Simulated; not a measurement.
Input of a run:

input.yaml

```yaml
crystal:
  lattice:
    - [5.4206002078, 0.0, 0.0]
    - [-1.9380668938, 5.0684057274, 0.0]
    - [-1.7099167322, -2.4858155556, 4.8865885436]
  atoms:
    - { symbol: Zr, position: [0.5, 0.0, 0.0] }
    - { symbol: Zr, position: [0.68253909, 0.81711481, 0.49966408] }
    - { symbol: Zr, position: [0.31746091, 0.18288519, 0.50033592] }
    - { symbol: O, position: [0.32644166, 0.82661231, 0.23044715] }
    - { symbol: O, position: [0.87397444, 0.03165411, 0.2855448] }
    - { symbol: O, position: [0.46459987, 0.62532707, 0.71210682] }
    - { symbol: O, position: [0.12602556, 0.96834589, 0.7144552] }
    - { symbol: O, position: [0.53540013, 0.37467293, 0.28789318] }
    - { symbol: O, position: [0.67355834, 0.17338769, 0.76955285] }
hamiltonian:
  xc: pbe
  pseudopotentials: { kind: paw }
kpoints:
  mp_grid: { grid: [6, 6, 6] }
scf:
  occupations: { method: fermi_dirac, width: 0.05 }
output:
  forces: true
  stress: true
  eigenvalues: true
  write_density: true
  write_potential: true
  elf: true
  volumetric_format: npy
relax:
  f_tol: 0.01
  max_steps: 40
  cell: { stress_tol: 0.05 }
```

Potentials or basis: built-in PAW.

The run is started by

```console
$ dft run input.yaml --threads 4 --pin off --max-ram 11264MiB --backend cpu --events-out ev --progress --plain --runs-dir out
```

**Question.** Estimate the relaxed cell.

**Answer.** a = 5.442 Å, b = 5.442 Å, c = 5.765 Å, α = 107.27°, β = 107.27°, γ = 110.71°.

**Question.** Estimate the relaxed volume.

**Answer.** 15.13 Å³/atom.

**Question.** What does it give for the space group after relaxing (to 0.05 Å)?

**Answer.** C2/m (No. 12).

**Question.** Estimate the band gap on the k mesh.

**Answer.** 4.03 eV, indirect (least direct gap 4.40 eV).

The path:
```tsv
step	energy change (eV)	largest force (eV/Å)	volume (Å³)
1	0.0000	0.1634	134.25
2	-0.0053	0.0370	136.45
3	-0.0070	0.0187	136.14
4	-0.0072	0.0042	136.10
5	-0.0140	0.0040	136.10
6	-0.0137	0.0015	136.20
7	-0.0141	0.0015	136.20
```

Caveat: the plane-wave basis is chosen anew once the cell has moved, so the energies of steps on either side of that aren't comparable; the pressure holds a Pulay correction of +0.5 GPa for the finite cutoff. A hybrid or GW would open this gap; PBE tends to underestimate it.

Cost: the PBE cell relaxation behind this (9 atoms in its input) took 1.7 min on 4 threads of Intel Xeon at 2.7 GHz, with a peak memory of 0.88 GiB. The host was shared, and the program was a development build.
